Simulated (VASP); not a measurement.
## Al2O3 under changes of volume

One of the cells (8.864 Å³/atom); the others are scaled copies at fixed shape and fractional positions:

```
Al O
1.0
     1.49607    0.86376    5.71615
    -1.49607    0.86376    5.71615
     0.00000   -1.72751    5.71615
Al O
2 3
Cartesian
  0.0000 0.0000 5.2587
  0.0000 0.0000 13.8397
  0.0000 0.0000 3.3190
  0.0000 0.0000 7.1665
  0.0000 0.0000 16.6655
```

Measurements of this composition are mostly on another form, of space group No. 167.

```yaml
Program: VASP 6.6.1
Functional: LDA
Potentials_or_basis: VASP PAW LDA potentials, release 64 (Al, O)
Cutoff: 520 eV
k_mesh: 8 × 8 × 8
Occupations: gaussian, width 0.02 eV
Spin: no spin polarisation
```

```tsv
volume (Å³/atom)	energy over the lowest point (meV/atom)	pressure (GPa)	gap on the mesh (eV)	largest force (eV/Å)
8.509	?	?	?	?
8.687	3.49	5.5	4.51	0.055
8.864	0.00	0.4	4.33	0.005
9.041	1.87	-4.2	4.16	0.042
9.218	8.61	-8.4	3.99	0.085
```

Problem. What does the run at 8.509 Å³/atom give?

Solution. Energy over the lowest point 12.91 meV/atom; pressure 11.1 GPa; gap on the mesh 4.70 eV; largest force 0.108 eV/Å.

Worked out: A Birch-Murnaghan fit of order 2 (a polynomial in V^(-2/3)) to the other rows has its minimum at 8.89 Å³/atom with B0 = V·E''(V) = 241 GPa at fixed shape and positions, which overstates the stiffness. It gives 12.99 meV/atom at 8.509 Å³/atom, against the run's 12.91, and -dE/dV = 11.4 GPa, against 11.1. A straight line through the other rows of the gap, of slope -8.75 eV per unit of ln V (its deformation potential), extrapolates to 4.69 eV, against the run's 4.70.

Energies are extrapolated to zero smearing.

A mesh can miss the band edges.

Time and hardware: 5 timed runs behind this (LDA equation of state; inputs of 5 atoms) took 63 to 65 s of wall time each (median 65 s), on 2 MPI ranks of Intel Xeon Platinum 8175M (Skylake/Cascade Lake). Launch command: `mpirun -np 2 vasp_std > vasp.out`. The hosts were shared, so the times are rough.
